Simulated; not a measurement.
Input and command of a calculation (plane waves; scalar-relativistic PAW potentials unless the input names others):

```yaml
crystal:
  lattice:
    - [0.0, 2.7169171024, 2.7169171024]
    - [2.7169171024, 0.0, 2.7169171024]
    - [2.7169171024, 2.7169171024, 0.0]
  atoms:
    - { symbol: Si, position: [0.75, 0.75, 0.75] }
    - { symbol: Si, position: [0.5, 0.5, 0.5] }
basis:
  ecutwfc: 420
kpoints:
  mp_grid: { grid: [12, 12, 12], kspacing: 0.3 }
hamiltonian:
  xc: pbesol
scf:
  occupations: { method: gaussian, width: 0.02 }
  max_iter: 50
output:
  forces: true
  eigenvalues: true
  stress: true
```

```bash
dft run input.yaml --threads 4 --pin off --max-ram 10240MiB --backend cpu --events-out ev --progress --plain --runs-dir out
```

Task: What is wrong with this input?

Result: The program refuses it, because of a mesh typed together with a spacing (kpoints.mp_grid.kspacing: not typed → 0.3). Without that key it is accepted.

Abridged log:
```
Error: invalid value for `kpoints.mp_grid.kspacing`: mutually exclusive with `grid` — set one or the other
```

Cost: 1 run of about 0.012 core-minutes, on Arm Neoverse N1 (shared hosts).